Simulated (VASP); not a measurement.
Write the native input for VASP 6.6.1 that does the following.

| Property | Result |
| --- | --- |
| Task | single point |
| Functional | PBE |
| Dispersion | D3(BJ) |
| Potentials or basis | VASP PAW PBE potentials, release 64 (V_sv, O) |
| Cutoff | 520 eV |
| k mesh | 2 × 4 × 6 |
| Occupations | gaussian, width 0.1 eV |
| Spin | no spin polarisation |
| Hubbard terms | V d U = 3.25 eV |
| Dipole correction | no |
| Further INCAR settings | ALGO = Normal; EDIFF = 1e-07; NBANDS = 69 |

The structure of V2O5 lies in POSCAR:

```
V2O5
1.0
   11.5307029872      0.0000000000      0.0000000000
    0.0000000000      4.4051494282      0.0000000000
    0.0000000000      0.0000000000      3.5733655731
V O
4 10
Direct
    0.1487951489      0.1144980673     -0.0499674899
    0.3512048511      0.8855019327      0.4500325101
    0.8512048511      0.1144980673     -0.0499674899
    0.6487951489      0.8855019327      0.4500325101
    0.0000000000      0.0031958462      0.9500032775
    0.5000000000      0.9968041538      0.4500032775
    0.1458296793      0.4742294465      0.9499797427
    0.3541703207      0.5257705535      0.4499797427
    0.8541703207      0.4742294465      0.9499797427
    0.6458296793      0.5257705535      0.4499797427
    0.1813113124      0.0060608532      0.4499861085
    0.3186886876      0.9939391468      0.9499861085
    0.8186886876      0.0060608532      0.4499861085
    0.6813113124      0.9939391468      0.9499861085
```

These files were run (other wordings do the same):

INCAR

```
PREC = Accurate ; ENCUT = 520
EDIFF = 1E-7 ; ISMEAR = 0
SIGMA = 0.1 ; LREAL = False
LASPH = True ; NELM = 150
ALGO = Normal ; ISIF = 2
LWAVE = False ; LCHARG = False
LMAXMIX = 4 ; LDAU = True
LDAUTYPE = 2 ; LDAUL = 2 -1
LDAUU = 3.25 0 ; LDAUJ = 0 0
LDAUPRINT = 1 ; GGA = PE
IVDW = 12 ; NBANDS = 69
```

KPOINTS

```
regular mesh
0
Gamma
  2 4 6
```

Potentials or basis: VASP PAW PBE potentials, release 64 (V_sv, O).

The run is started by

```console
$ cat potpaw_PBE.64/V_sv/POTCAR potpaw_PBE.64/O/POTCAR > POTCAR
$ mpirun -np 1 vasp_std > vasp.out
```

It gave:

```json
{
 "Pressure": "3.5 GPa",
 "Largest force": "0.791 eV/Å",
 "Band gap on the k mesh": "2.28 eV, indirect (least direct gap 2.53 eV)",
 "Dispersion energy per atom": "-0.160 eV"
}
```

It took 4.8 min on 1 thread of Intel(R) Xeon(R) 6975P-C (Granite Rapids), with other jobs on the host, peak memory 0.41 GiB.
